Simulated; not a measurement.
ZrTiN2:

```
Zr Ti N
1.0
     3.15874    0.00000    0.00000
     0.00000    3.15874    0.00000
     0.00000    0.00000    4.45966
Zr Ti N
1 1 2
Direct
  0.00000 0.00000 0.00000
  0.50000 0.50000 0.50000
  0.50000 0.50000 0.00000
  0.00000 0.00000 0.50000
```

The cell comes from a database or a generator and needn't be the stable form of this composition.

Base run:

```yaml
Program: an electronic-structure code
Functional: PBEsol
Potentials_or_basis: all-electron LAPW, scalar-relativistic
Cutoff: 310 eV
Density_cutoff: 1240 eV
Basis_error_allowed: 0.001 eV/atom
k_mesh: 8 × 8 × 6
Occupations: fermi-dirac, width 0.05 eV
Spin: no spin polarisation
```

Its results: pressure -10.0 GPa.

**Question.** The run is repeated on the same cell with these changes: functional from PBEsol to r2SCAN; basis error allowed from 0.001 eV/atom to 0.002 eV/atom. What comes out?

**Answer.** Pressure -4.7 GPa.

Not every run made on this cell is shown here.

Wall time of the runs with 4 atoms in the input: PBEsol single point, 21 s; r2SCAN band structure, 24 s. They ran on 2 threads of Arm Neoverse V2. This isn't a like-for-like benchmark. The hosts were shared, so the times are rough. The program was a development build.
